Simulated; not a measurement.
# Co (P6_3/mmc): a series of runs

Runs on Co. Level: PBEsol. Tasks: single point.

Everything below comes from runs of the program. Logs are shortened: lines on timing, memory, paths and dates and some standing lists are left out, and cuts for length are marked.

## 1. The crystal as given

The structure is hexagonal, space group P6_3/mmc (No. 194). The conventional cell has a = 2.472 Å, b = 2.472 Å, c = 4.021 Å, α = 90.00°, β = 90.00°, γ = 120.00°. Co (site symmetry -6m2) is surrounded by 12 Co at 2.47 Å.

## 2. Single point, PBEsol

input.yaml

```yaml
crystal:
  lattice:
    - [2.4719999032, 0.0, 0.0]
    - [-1.2359999516, 2.1408147143, 0.0]
    - [0.0, 0.0, 4.02114408]
  atoms:
    - { symbol: Co, position: [0.6666666667, 0.3333333333, 0.75] }
    - { symbol: Co, position: [0.3333333333, 0.6666666667, 0.25] }
hamiltonian:
  xc: pbesol
  pseudopotentials: { kind: paw }
kpoints:
  mp_grid: { grid: [12, 12, 7] }
scf:
  occupations: { method: fermi_dirac, width: 0.05 }
output:
  forces: true
  stress: true
  eigenvalues: true
```

Potentials or basis: built-in PAW.

Launch:

```bash
> dft run input.yaml --threads 2 --pin off --max-ram 5632MiB --backend cpu --events-out ev --progress --plain --runs-dir out
```

Standard output:

```text
Warning: RAYON_NUM_THREADS=2 ignored (pool sized by the plan → 2); use --threads N
Engine: dft, x86_64-unknown-linux-gnu
Pseudopotentials: kind: paw
Pseudopotential: Co, paw, valence charge 17, recommended cutoff 420 eV (normal), Co.paw
Functional definition: PBEsol
  exchange = pbesol_x
  correlation = pbesol_c
Crystal: 2 atoms, lattice volume = 21.280 Å³
Basis set: ecut = 420 eV, 391 PW (Γ), exchange–correlation on 36×36×54 points (8 copies of the dense FFT grid, shifted against one another)
Bands: 21, of which v1, the nominal top of the filled ones, is band 17 counted from 1 (16 counted from 0)
Symmetry: 24 space group operations
Space group: P63/mmc (ITA 194), of the structure as read, at distance tolerance 2.8e-5 Å
k-points: 76 of 1008
Non-local potential: Co, projectors of the file, l = 0: 3, l = 1: 2, l = 2: 3, l = 3: 1
PAW form: soft (Blöchl's): semilocal exchange-correlation on the pseudo side does not see the compensation charge
PAW frozen core: Co, regenerated for the run's functional, and the local potential with it (the file was generated under x = pbe(κ = 0.804, μ = 0.2195149727645171), c = pbe(β = 0.06672455060314922))
PAW one-centre angular grid: Co, 590 points (default); XC on 64 Gauss nodes
Initial density: superposition of atomic densities (neutral atoms: chi_scale 0, normalization atom), corrected by the library's trained network
Initial wavefunctions: pseudopotential atomic-orbital guess
Functional: x = pbesol(κ = 0.804, μ = 0.12345679012345678), c = pbesol(β = 0.046)
SCF iter   1: F=—  HF=-10185.589584 eV  |F-HF|=—  |Δ(HF+E_count)|=         —  Δρ=2.67e-2  dr2=7.82e-2  ethr=1.77e-3  ⟨swp⟩=4.9  Hψ=6002  notcnv=0
preconditioner: auto → none  [metal: Δε(μ)=0.010 eV  Ē_g=5.997 eV  σ=0.050 eV  W_gap=0.05  n_scr=8 (ndim 8)  ℏωp=34.2 eV  f_vac=0.000  D(μ)=5.31/eV (n_scr^D=110)  sad-step TF]
SCF iter   2: F=—  HF=-10185.577118 eV  |F-HF|=—  |Δ(HF+E_count)|=   1.25e-2  Δρ=1.03e-2  dr2=1.26e-2  ethr=2.30e-4  ⟨swp⟩=2.0  Hψ=2409  notcnv=0
SCF iter   3: F=—  HF=-10185.575036 eV  |F-HF|=—  |Δ(HF+E_count)|=   2.08e-3  Δρ=1.02e-3  dr2=1.30e-4  ethr=3.69e-5  ⟨swp⟩=2.1  Hψ=2484  notcnv=0
SCF iter   4: F=—  HF=-10185.575016 eV  |F-HF|=—  |Δ(HF+E_count)|=   1.92e-5  Δρ=1.74e-4  dr2=1.51e-6  ethr=3.83e-7  ⟨swp⟩=2.1  Hψ=2364  notcnv=0
SCF iter   5: F=—  HF=-10185.575010 eV  |F-HF|=—  |Δ(HF+E_count)|=   6.09e-6  Δρ=4.24e-5  dr2=8.79e-8  ethr=4.44e-9  ⟨swp⟩=2.3  Hψ=2647  notcnv=0
SCF iter   6: F=-10185.575010 eV  HF=-10185.575010 eV  |F-HF|=1.46e-8  |Δ(HF+E_count)|=   2.42e-8  Δρ=1.69e-5  dr2=1.41e-8  ethr=2.58e-10  ⟨swp⟩=2.3  Hψ=6052  notcnv=0
SCF 1 converged in 6 iterations: F = -10185.575010 eV  dr2 = 1.41e-8
SCF converged after 6 iterations
Free energy (F): -10185.575010 eV
Harris-Foulkes:  -10185.575010 eV  (|F-HF|=1.46e-8)
Internal energy: -10185.529357 eV  (E = F + TS)
E sigma→0 (E₀):  -10185.552183 eV
Entropy (-TS):   -0.045654 eV (-22.827 meV/atom)
Fermi energy:    18.905572 eV
--- Per-component energies (eV) ---
  E_band       = -478.090149
  E_kinetic    = 909.041843
  E_local      = -5604.770585  (includes V_loc(G=0)·N_el)
  E_nonlocal   = 908.265851
  E_hartree    = 2344.758597
  E_xc         = -315.951188
  E_vxc        = -409.633085  (∫ρ·V_xc dr)
  E_paw        = -2962.697783  (= ΣΔE_a)
  E_vpaw       = -970.514236  (= ΣTr[D̂ρ^β])
  E_aug_tail   = 0.000116  (compensation charges beyond the density's cutoff)
  E_ewald      = -5464.553046
  E_core_change = 0.376838  (= ΣΔE_core)
  E_smearing   = -0.045654  (= −TS)
  E_closure    = 0.000000  (closes the sum)
  Σ components = -10185.575010   (vs F -10185.575010, Δ=0.00e0)
--- Forces (eV/Å), atoms counted from 1 ---
  atom   1  Co     0.00000000    -0.00000000     0.00000000
  atom   2  Co     0.00000000     0.00000000     0.00000000
  max |Σ_I F_I| component: 0.00e0 eV/Å
--- Stress (GPa, compression-positive) ---
      -16.713852      -0.000000       0.000000
        0.000000     -16.713852       0.000000
        0.000000       0.000000     -18.844682
  P = ⅓ Tr σ = -17.4241 GPa (-174.241 kbar)
--- Band table (eV; the first three rows and the last of 76) ---
  k-point 0: bands = ["-75.9311", "-75.8683", "-39.5067", "-39.1781", "-39.1781", "-39.1416", "-39.1265", "-39.1265", "9.7761", "14.0774", "16.9874", "17.0617", "17.0617", "17.4059", "17.4059", "17.8234", "17.8234", "18.6369", "19.0049", "19.0049", "25.7680"]
  k-point 1: bands = ["-75.9280", "-75.8714", "-39.4889", "-39.1756", "-39.1756", "-39.1600", "-39.1291", "-39.1291", "9.9840", "13.9835", "16.9268", "17.0103", "17.0103", "17.3468", "17.3468", "17.9533", "17.9533", "18.0095", "18.9927", "18.9927", "26.8506"]
  k-point 2: bands = ["-75.9193", "-75.8801", "-39.4389", "-39.2113", "-39.1684", "-39.1684", "-39.1363", "-39.1363", "10.5896", "13.5561", "16.7700", "16.9478", "16.9478", "17.0244", "17.2058", "17.2058", "18.2349", "18.2349", "18.9309", "18.9309", "29.3285"]
  k-point 75: bands = ["-75.8544", "-75.8544", "-39.4183", "-39.4183", "-39.3532", "-39.3291", "-39.2070", "-39.2070", "15.5772", "15.5976", "15.5976", "15.7053", "16.5084", "16.5084", "17.7239", "17.9545", "19.0364", "19.0364", "24.9564", "24.9564", "26.0139"]
```

Run time: 1.7 s. Hardware: 2 threads of AMD EPYC 7R43 (Zen 3), shared host; peak memory 0.37 GiB.

Results:

```yaml
Free_energy: -10185.5750 eV
Pressure: -17.4 GPa
Band_gap_on_the_k_mesh: none (metal or under the smearing width)
```

Levels at points of the mesh, in eV from the Fermi level:
```tsv
k point	band 13	band 14	band 15	band 16	band 17	band 18	band 19	band 20	band 21
(0.00, 0.00, 0.00)	-1.84	-1.50	-1.50	-1.08	-1.08	-0.27	0.10	0.10	6.86
(0.00, -0.50, 0.00)	-1.99	-1.86	-1.49	0.26	0.34	0.42	1.89	3.84	9.90
```

Caveat: the run has no spin polarisation; the PAW data sets come from PBE, with cores solved anew for the run's functional, which leaves a small shift of forces and pressure.

## 3. Single point, PBEsol, collinear spin, ferromagnetic start

input.yaml

```yaml
crystal:
  lattice:
    - [2.4719999032, 0.0, 0.0]
    - [-1.2359999516, 2.1408147143, 0.0]
    - [0.0, 0.0, 4.02114408]
  atoms:
    - { symbol: Co, position: [0.6666666667, 0.3333333333, 0.75], spin: 2.0 }
    - { symbol: Co, position: [0.3333333333, 0.6666666667, 0.25], spin: 2.0 }
hamiltonian:
  xc: pbesol
  pseudopotentials: { kind: paw }
magnetization:
  spin_polarized: true
kpoints:
  mp_grid: { grid: [12, 12, 7] }
scf:
  occupations: { method: fermi_dirac, width: 0.05 }
output:
  forces: true
  stress: true
  eigenvalues: true
```

Potentials or basis: built-in PAW.

Launch:

```bash
> dft run input.yaml --threads 2 --pin off --max-ram 5632MiB --backend cpu --events-out ev --progress --plain --runs-dir out
```

Run time: 4.9 s. Hardware: 2 threads of AMD EPYC 7R43 (Zen 3), shared host; peak memory 0.41 GiB.

It converged, with:

| Item | Value |
| --- | --- |
| Free energy | -10185.9768 eV |
| Pressure | -5.8 GPa |
| Band gap on the k mesh | none (metal or under the smearing width) |
| Net moment | 3.20 μB per cell |
| Absolute moment | 3.48 μB per cell |
| Site moments | Co +1.66 μB |

Stress tensor (GPa, compression positive):
```
-4.82  0.00  0.00
 0.00 -4.82  0.00
 0.00  0.00 -7.63
```

Levels at points of the mesh, in eV from the Fermi level:
Spin up:
```
            k point  band 15  band 16  band 17  band 18  band 19  band 20  band 21  band 22  band 23
 (0.00, 0.00, 0.00)    -2.29    -1.90    -1.90    -0.77    -0.77    -0.31     6.37    21.94    24.59
(0.00, -0.50, 0.00)    -2.22    -0.61    -0.54    -0.46     1.33     3.37     9.66    10.31    12.76
```
Spin down:
```csv
k point,band 13,band 14,band 15,band 16,band 17,band 18
"(0.00, 0.00, 0.00)",-0.99,-0.62,-0.62,-0.30,-0.15,-0.15
"(0.00, -0.50, 0.00)",-1.14,-1.10,-0.67,1.26,1.36,1.42
```

Caveat: the PAW data sets come from PBE, with cores solved anew for the run's functional, which leaves a small shift of forces and pressure.

## 4. Single point, PBEsol, collinear spin, antiferromagnetic start

input.yaml, as its differences from that of step 3:

```diff
@@ -7,3 +7,3 @@
     - { symbol: Co, position: [0.6666666667, 0.3333333333, 0.75], spin: 2.0 }
-    - { symbol: Co, position: [0.3333333333, 0.6666666667, 0.25], spin: 2.0 }
+    - { symbol: Co, position: [0.3333333333, 0.6666666667, 0.25], spin: -2.0 }
 hamiltonian:
```

Launch:

```bash
> dft run input.yaml --threads 2 --pin off --max-ram 5632MiB --backend cpu --events-out ev --progress --plain --runs-dir out
```

Run time: 16 s. Hardware: 2 threads of AMD EPYC 7R43 (Zen 3), shared host; peak memory 0.43 GiB.

The run converged. Its results:

```
Free energy            : -10185.9768 eV
Pressure               : -5.8 GPa
Band gap on the k mesh : none (metal or under the smearing width)
Net moment             : -3.20 μB per cell
Absolute moment        : 3.48 μB per cell
Site moments           : Co -1.66 μB
```

Stress tensor (GPa, compression positive):
```
-4.82  0.00  0.00
 0.00 -4.82  0.00
 0.00  0.00 -7.63
```

Levels at points of the mesh, in eV from the Fermi level:
Spin up:
```tsv
k point	band 12	band 13	band 14	band 15	band 16	band 17	band 18	band 19
(0.00, 0.00, 0.00)	-0.99	-0.99	-0.62	-0.62	-0.30	-0.15	-0.15	1.10
(0.00, -0.50, 0.00)	-1.92	-1.14	-1.10	-0.67	1.26	1.36	1.42	2.62
```
Spin down:
```tsv
k point	band 16	band 17	band 18	band 19	band 20	band 21	band 22	band 23
(0.00, 0.00, 0.00)	-1.90	-1.90	-0.77	-0.77	-0.31	6.37	21.94	24.59
(0.00, -0.50, 0.00)	-0.61	-0.54	-0.46	1.33	3.37	9.66	10.31	12.76
```

Caveat: the PAW data sets come from PBE, with cores solved anew for the run's functional, which leaves a small shift of forces and pressure; the starting moments weren't kept.

## 5. Single point, PBEsol, collinear spin, ferrimagnetic start

input.yaml, as its differences from that of step 4:

```diff
@@ -7,3 +7,3 @@
     - { symbol: Co, position: [0.6666666667, 0.3333333333, 0.75], spin: 2.0 }
-    - { symbol: Co, position: [0.3333333333, 0.6666666667, 0.25], spin: -2.0 }
+    - { symbol: Co, position: [0.3333333333, 0.6666666667, 0.25], spin: -1.0 }
 hamiltonian:
```

Launch:

```bash
> dft run input.yaml --threads 2 --pin off --max-ram 5632MiB --backend cpu --events-out ev --progress --plain --runs-dir out
```

It took 14 s on 2 threads of AMD EPYC 7R43 (Zen 3), shared host; peak memory 0.43 GiB.

It converged, with:

```
Free energy            : -10185.9768 eV
Pressure               : -5.8 GPa
Band gap on the k mesh : none (metal or under the smearing width)
Net moment             : 3.20 μB per cell
Absolute moment        : 3.48 μB per cell
Site moments           : Co +1.66 μB
```

Stress tensor (GPa, compression positive):
```
-4.82  0.00  0.00
 0.00 -4.82  0.00
 0.00  0.00 -7.63
```

Levels at points of the mesh, in eV from the Fermi level:
Spin up:
| k point | band 17 | band 18 | band 19 | band 20 | band 21 | band 22 |
| --- | --- | --- | --- | --- | --- | --- |
| (0.00, 0.00, 0.00) | -1.90 | -0.77 | -0.77 | -0.31 | 6.37 | 21.94 |
| (0.00, -0.50, 0.00) | -0.54 | -0.46 | 1.33 | 3.37 | 9.66 | 10.31 |
Spin down:
```tsv
k point	band 11	band 12	band 13	band 14	band 15	band 16	band 17	band 18	band 19	band 20
(0.00, 0.00, 0.00)	-1.06	-0.99	-0.99	-0.62	-0.62	-0.30	-0.15	-0.15	1.10	1.10
(0.00, -0.50, 0.00)	-3.38	-1.92	-1.14	-1.10	-0.67	1.26	1.36	1.42	2.62	4.39
```

Caveat: the PAW data sets come from PBE, with cores solved anew for the run's functional, which leaves a small shift of forces and pressure; the starting moments weren't kept.

## 6. Single point, PBEsol, collinear spin, random start

input.yaml, as its differences from that of step 5:

```diff
@@ -6,4 +6,4 @@
   atoms:
-    - { symbol: Co, position: [0.6666666667, 0.3333333333, 0.75], spin: 2.0 }
-    - { symbol: Co, position: [0.3333333333, 0.6666666667, 0.25], spin: -1.0 }
+    - { symbol: Co, position: [0.6666666667, 0.3333333333, 0.75], spin: 0.68 }
+    - { symbol: Co, position: [0.3333333333, 0.6666666667, 0.25], spin: -2.21 }
 hamiltonian:
```

Potentials or basis: built-in PAW.

Launch:

```bash
> dft run input.yaml --threads 2 --pin off --max-ram 5632MiB --backend cpu --events-out ev --progress --plain --runs-dir out
```

Standard output:

```text
Warning: RAYON_NUM_THREADS=2 ignored (pool sized by the plan → 2); use --threads N
[... 6 set-up lines as earlier in the session ...]
Crystal: 2 atoms, lattice volume = 21.280 Å³
Basis set: ecut = 420 eV, 391 PW (Γ), exchange–correlation on 36×36×54 points (8 copies of the dense FFT grid, shifted against one another)
Bands: 23, of which v1, the nominal top of the filled ones, is band 17 counted from 1 (16 counted from 0)
Symmetry: 12 space group operations
[... 52 lines left out ...]
  E_ewald      = -5464.553046
  E_core_change = 0.376838  (= ΣΔE_core)
  E_smearing   = -0.015802  (= −TS)
  E_closure    = -0.000000  (closes the sum)
  Σ components = -10185.976762   (vs F -10185.976762, Δ=0.00e0)
--- Forces (eV/Å), atoms counted from 1 ---
  atom   1  Co    -0.00000000    -0.00000000     0.00000000
  atom   2  Co    -0.00000000     0.00000000     0.00000000
  max |Σ_I F_I| component: 2.78e-17 eV/Å
--- Stress (GPa, compression-positive) ---
       -4.818863       0.000000       0.000000
       -0.000000      -4.818863       0.000000
        0.000000       0.000000      -7.634270
  P = ⅓ Tr σ = -5.7573 GPa (-57.573 kbar)
--- Band table (eV; the first three rows and the last of 152) ---
  k-point 0 ↑: bands = ["-74.7886", "-74.7235", "-38.3947", "-38.0683", "-38.0683", "-38.0147", "-38.0147", "-38.0123", "9.8088", "14.5894", "17.8936", "17.9568", "17.9568", "18.3321", "18.3321", "18.6550", "18.7994", "18.7994", "20.0499", "20.0499", "26.3827", "40.7309", "43.9202"]
  k-point 1 ↑: bands = ["-74.7854", "-74.7267", "-38.3761", "-38.0657", "-38.0657", "-38.0316", "-38.0173", "-38.0173", "10.0174", "14.4286", "17.8241", "17.9046", "17.9046", "18.1783", "18.2686", "18.2686", "18.9357", "18.9357", "20.0381", "20.0381", "27.3818", "40.5913", "42.6712"]
  k-point 2 ↑: bands = ["-74.7764", "-74.7358", "-38.3238", "-38.0854", "-38.0583", "-38.0583", "-38.0248", "-38.0248", "10.6265", "13.8128", "17.4963", "17.6395", "17.8408", "17.8408", "18.1175", "18.1175", "19.2339", "19.2339", "19.9744", "19.9744", "29.7449", "39.1407", "41.1813"]
  k-point 75 ↓: bands = ["-76.7315", "-76.7315", "-40.2730", "-40.2730", "-40.2131", "-40.1898", "-40.0661", "-40.0661", "15.0160", "15.0160", "15.0472", "15.2083", "15.9484", "15.9484", "16.9864", "17.1917", "18.2322", "18.2322", "24.6705", "24.6705", "25.6816", "27.0123", "28.7205"]
```

Wall time 12 s (2 threads of AMD EPYC 7R43 (Zen 3), shared host); peak memory 0.43 GiB.

What came out:

```
Free energy            : -10185.9768 eV
Pressure               : -5.8 GPa
Band gap on the k mesh : none (metal or under the smearing width)
Net moment             : -3.20 μB per cell
Absolute moment        : 3.48 μB per cell
Site moments           : Co -1.66 μB
```

Stress tensor (GPa, compression positive):
```
-4.82  0.00  0.00
 0.00 -4.82  0.00
 0.00  0.00 -7.63
```

Levels at points of the mesh, in eV from the Fermi level:
Spin up:
```csv
k point,band 13,band 14,band 15,band 16,band 17,band 18
"(0.00, 0.00, 0.00)",-0.99,-0.62,-0.62,-0.30,-0.15,-0.15
"(0.00, -0.50, 0.00)",-1.14,-1.10,-0.67,1.26,1.36,1.42
```
Spin down:
```csv
k point,band 15,band 16,band 17,band 18,band 19,band 20,band 21,band 22,band 23
"(0.00, 0.00, 0.00)",-2.29,-1.90,-1.90,-0.77,-0.77,-0.31,6.37,21.94,24.59
"(0.00, -0.50, 0.00)",-2.22,-0.61,-0.54,-0.46,1.33,3.37,9.66,10.31,12.76
```

Caveat: the PAW data sets come from PBE, with cores solved anew for the run's functional, which leaves a small shift of forces and pressure; the starting moments weren't kept.

## 7. Summary

```csv
spin,gap on the mesh (eV),pressure (GPa),moment (μB)
off,none,-17.4,-
"collinear, ferromagnetic start",none,-5.8,3.20
"collinear, antiferromagnetic start",none,-5.8,3.20
"collinear, ferrimagnetic start",none,-5.8,3.20
"collinear, random start",none,-5.8,3.20
```

Alike in all rows: task single point; level PBEsol; potentials or basis built-in PAW; cell as given; k mesh 12 × 12 × 7; cutoff (eV) 420; smearing fermi-dirac 0.05 eV.

Every run on the cell as given and a fine mesh finds a metal.

Caveats: the PAW data sets come from PBE, with cores solved anew for the run's functional, which leaves a small shift of forces and pressure; the starting moments weren't kept (some runs).

Absolute energies hang on the potentials; compare differences alone.
